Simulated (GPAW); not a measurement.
Write an ASE script for GPAW 26.7.0 that does the following.

* Task: relaxation of cell and atoms
* Functional: PBE
* Dispersion: D3(BJ)
* Potentials or basis: GPAW PAW data sets (gpaw-data 1.2.1)
* Cutoff: 600 eV
* Basis: pw
* k mesh: 9 × 9 × 9
* Occupations: fermi-dirac, width 0.05 eV
* Spin: no spin polarisation
* Target pressure: 20 GPa
* Maxiter: 150
* Optimizer: BFGS
* Fmax: 0.05 eV/Å
* Max steps: 100
* Target pressure: 20 GPa
* Convergence: density=1e-05 forces=0.0001

The structure of ZrS lies in POSCAR:

```
ZrS
1.0
    0.0000000000      2.6250000000      2.6250000000
    2.6250000000      0.0000000000      2.6250000000
    2.6250000000      2.6250000000      0.0000000000
Zr S
1 1
Direct
    0.0000000000      0.0000000000      0.0000000000
    0.5000000000      0.5000000000      0.5000000000
```

The input as run:

run.py

```python
from ase.calculators.mixing import SumCalculator
from ase.filters import FrechetCellFilter
from ase.io import read, write
from ase.optimize import BFGS
from ase.units import GPa
from dftd3.ase import DFTD3
from gpaw import GPAW, PW

atoms = read('POSCAR')

calc = GPAW(mode=PW(600),
            xc='PBE',
            kpts={'size': (9, 9, 9), 'gamma': True},
            occupations={'name': 'fermi-dirac', 'width': 0.05},
            nbands=19,
            convergence={'density': 1e-05, 'forces': 0.0001},
            maxiter=150,
            txt='gpaw.txt')
atoms.calc = SumCalculator([calc, DFTD3(method='pbe', damping='d3bj')])
opt = BFGS(FrechetCellFilter(atoms, scalar_pressure=20 * GPa), trajectory='relax.traj', logfile='-')
done = opt.run(fmax=0.05, steps=100)
calc.write('gs.gpw')
write('result.traj', atoms)
print('Converged:', done)
print('Cell:', atoms.cell.cellpar().round(4))
print('Volume:', round(atoms.get_volume(), 4))
print(atoms.get_scaled_positions().round(5))
```

Potentials or basis: GPAW PAW data sets (gpaw-data 1.2.1), pw.

The run is started by

```console
$ OMP_NUM_THREADS=1 python run.py
```

Results of the run:

```
Relaxed volume                                         : 15.44 Å³/atom
Relaxed cell                                           : a = 3.521 Å, b = 3.521 Å, c = 3.521 Å, α = 60.00°, β = 60.00°, γ = 60.00°
Space group after relaxing (to 0.05 Å)                 : Fm-3m (No. 225)
Energy change on relaxing (the enthalpy is what falls) : +76.6 meV/atom
Ionic steps                                            : 4
Pressure after relaxing                                : 19.6 GPa
Band gap on the k mesh                                 : none (metal or under the smearing width)
Dispersion energy per atom                             : -0.587 eV
```

Caveat: the real-space grid changes only in steps as the cell moves; pairwise dispersion overbinds metals, which lowers pressure and volume.

It took 45 s on 1 thread of Arm Neoverse V2 (shared host), peak memory 0.21 GiB.
